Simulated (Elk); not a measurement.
**Be in Elk: convergence with swidth ev**

The system is Be.

```xyz
1
Lattice="-1.2531 1.2531 1.2531 1.2531 -1.2531 1.2531 1.2531 1.2531 -1.2531" Properties=species:S:1:pos:R:3 pbc="T T T"
Be    0.0000    0.0000    0.0000
```

This isn't the form of Be at room conditions, which is hcp.

```yaml
Program: Elk 11.2.3 (patched build)
Task: convergence study
Functional: PBE
Potentials_or_basis: APW+lo
rgkmax: 8
k_mesh: 15 × 15 × 15
Occupations: fermi-dirac, width 0.3 eV
Spin: no spin polarisation
```

These are the settings of the first run; the series varies swidth ev, with any setting tied to it.

Hardware: 2 threads of Arm Neoverse V2 (shared host).

| swidth ev | energy less the tightest run, at zero smearing (meV/atom) | SCF cycles | CPU time (s) | peak memory (GiB) |
| --- | --- | --- | --- | --- |
| 0.3 eV | 0.85 | 14 | 6.1 | 0.05 |
| 0.2 eV | 0.64 | 14 | 5.8 | 0.05 |
| 0.15 eV | 0.32 | 14 | 5.7 | 0.05 |
| 0.1 eV | 0.00 | 14 | 5.6 | 0.05 |
| 0.05 eV | -0.04 | 14 | 5.5 | 0.05 |
| 0.025 eV | -0.02 | 14 | 5.3 | 0.05 |
| 0.01 eV | 0.00 | 14 | 5.2 | 0.05 |

Against the tightest run, the energy stays within 1 meV/atom from 0.3 eV on. Narrower smearing needs a denser k mesh, so at a fixed mesh the narrowest width isn't the most accurate. The tightest run that finished is the yardstick and may itself not be fully converged.

Caveat, for the tightest run too: some core charge leaks from the spheres.
